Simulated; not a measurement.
**Clamped-ion strain scan in ZrS**

The calculation used DFT PBEsol, scalar-relativistic, plane waves, PAW. Settings: plane waves to 420 eV, k-mesh 20×20×20 (Γ-centred), Gaussian smearing 0.15 eV. No spin polarisation. Energies are free energies at this smearing, counted from the undisturbed cell; pressure is positive in compression.

Reference structure (relaxed at this level; it needn't be the usual structure):

```
CELL_PARAMETERS angstrom
0.00000 2.58308 2.58308
2.58308 0.00000 2.58308
2.58308 2.58308 0.00000
ATOMIC_POSITIONS crystal
Zr 0.00000 0.00000 0.00000
S 0.50000 0.50000 0.50000
```

The cell is strained by ε times the Voigt pattern (0, 0, 0, 1, 0, 0) (xx, yy, zz, yz, xz, xy; engineering shear) with fractional coordinates fixed. The cell is metallic on the mesh throughout.

```csv
ε,ΔE (meV/atom),"stress summed along the pattern (GPa, tension positive)",pressure (GPa)
-0.0200,0.6,-0.60,0.0
-0.0100,?,?,0.0
0.0000,0.0,0.00,0.0
0.0025,0.0,0.08,0.0
0.0050,0.0,0.15,0.0
0.0075,0.1,0.23,0.0
0.0125,0.3,0.38,0.0
0.0150,0.4,0.45,0.0
0.0175,0.5,?,0.0
```

By symmetry 0.0200 repeats -0.0200, -0.0150 repeats 0.0150, 0.0100 repeats -0.0100, -0.0050 repeats 0.0050 in energy; the slope of the energy along the path changes sign there.

(1) Give the withheld values.

Results:

(1) ΔE (meV/atom) at ε = -0.0100: 0.2; stress summed along the pattern (GPa, tension positive) at ε = -0.0100: -0.30; stress summed along the pattern (GPa, tension positive) at ε = 0.0175: 0.53.

Cost: 9 of the runs behind this (PBEsol single point; inputs of 2 atoms) took 5.3 to 19 s of wall time each (median 19 s), on one thread of Intel Xeon 6975P-C (Granite Rapids). Launch command: `dft run input.yaml --threads 1 --pin off --max-ram 2560MiB --backend cpu --events-out ev --progress --plain --runs-dir out`. The hosts were shared, so the times are rough. The program was a development build.
